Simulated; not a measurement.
A 4-atom cell of MgCdTe2 (P-4m2) from a materials database, relaxed with r2SCAN in a PAW code: space group P-4m2 (No. 115), tetragonal; conventional cell a = 4.613 Å, c = 6.486 Å, 34.50 Å³ an atom. Mg is surrounded by 4 Te at 2.80 Å; Cd is surrounded by 4 Te at 2.84 Å; Te is surrounded by 2 Mg at 2.80 Å and 2 Cd at 2.84 Å. The primitive cell holds 4 atoms in 138.01 Å³. No spin polarisation and no zero-point or thermal motion.

Computed values: PBE gives a gap of 1.46 eV and PBE0 (25 % exact exchange) 2.94 eV; one over PBE's mean ε∞ is 0.146. HSE06 (4×4×4) gives a least gap of 2.31 eV, direct.

**What is the density?** The cell holds 1 Mg, 1 Cd, 2 Te: M = 1×24.305 + 1×112.414 + 2×127.600 = 391.92 u in V = 138.01 Å³. ρ = 1.66054 × M/V = 1.66054 × 391.92/138.01 = 4.716 g/cm³, for the static r2SCAN lattice.

**Taking the gap as linear in the share of unscreened exchange, estimate the gap of the hybrid whose share is 1/ε∞.** The slope is (2.94 − 1.46)/0.25 = 5.92 eV per unit share, so E_g ≈ 1.46 + 5.92 × 0.146 = 2.32 eV. The run with that share gives 2.31 eV (4×4×4 mesh), -0.01 eV from the straight line.

**At what wavelength does absorption set in by HSE06, excitons left aside?** λ = 1239.84 eV nm/E: 537 nm for the least gap. The direct edge lies in the visible range.

No spin-orbit coupling is included; it can move band edges with weight on the heavy atoms by tenths of an eV.

The meshes of the hybrids are coarse, so their gaps aren't converged to the digits shown.

Timing: 8 timed runs behind this (inputs of 4 atoms) took 3.8 s to 1.7 min of wall time each (median 35 s), on 2 threads of Intel Xeon 6975P-C (Granite Rapids). Among them: PBE band structure, 7.5 s; PBE relaxation, 16 s; r2SCAN relaxation, 27 s; HSE06 single point, 90 s; PBE0 single point, 1.7 min. The times give a sense of scale, and aren't a controlled comparison. The hosts were shared, and the program was a development build.
